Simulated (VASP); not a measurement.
Be3N2:

```
N Be
1.0
     2.70023    0.00000    0.00000
    -1.35012    2.33847    0.00000
     0.00000    0.00000    4.47233
N Be
2 3
Cartesian
  1.3501 0.7795 1.1312
  0.0000 1.5590 3.3411
  0.0000 1.5590 1.5670
  1.3501 0.7795 2.9054
  0.0000 0.0000 0.0000
```

The cell comes from a database or a generator and needn't be the stable form of this composition.

The cell isn't the ideal one: volume scaled by 0.88.

- Program: VASP 6.6.1
- Task: relaxation of cell and atoms
- Functional: LDA
- Potentials or basis: VASP PAW LDA potentials, release 64 (N_h, Be)
- Cutoff: 980 eV
- k mesh: 11 × 11 × 6
- Occupations: gaussian, width 0.05 eV
- Spin: no spin polarisation

At the start: pressure 24.8 GPa; volume 5.65 Å³/atom.

Where does the relaxation end?

Over 13 steps the energy falls by 37.3 meV/atom and the volume is 6.15 Å³/atom (+8.9 %); space group P-3m1 (No. 164, to 0.05 Å).

The path:
```tsv
step	energy change (eV)	largest force (eV/Å)	pressure (GPa)	volume (Å³)
1	0.0000	0.4309	24.77	28.24
2	-0.0366	0.1860	21.89	28.45
3	-0.1413	0.6261	8.07	29.68
4	-0.1636	0.5771	3.93	30.15
5	-0.1835	0.2277	-0.26	30.72
6	-0.1857	0.0443	-0.31	30.76
7	-0.1859	0.0120	0.02	30.73
8	-0.1860	0.0142	0.13	30.72
9	-0.1861	0.0180	0.29	30.71
10	-0.1862	0.0193	0.27	30.71
11	-0.1862	0.0192	0.11	30.73
12	-0.1863	0.0131	0.00	30.75
13	-0.1863	0.0075	-0.05	30.76
```

Final structure:
```
N Be
1.0
     2.78176    0.00000    0.00000
    -1.39088    2.40907    0.00000
     0.00000    0.00000    4.58933
N Be
2 3
Direct
  0.66667 0.33333 0.25257
  0.33333 0.66667 0.74743
  0.33333 0.66667 0.35123
  0.66667 0.33333 0.64877
  0.00000 0.00000 0.00000
```

Cost: the LDA cell relaxation behind this (5 atoms in its input) took 11 min on one MPI rank of Intel Xeon 6975P-C (Granite Rapids). The host was shared, so the time is rough.
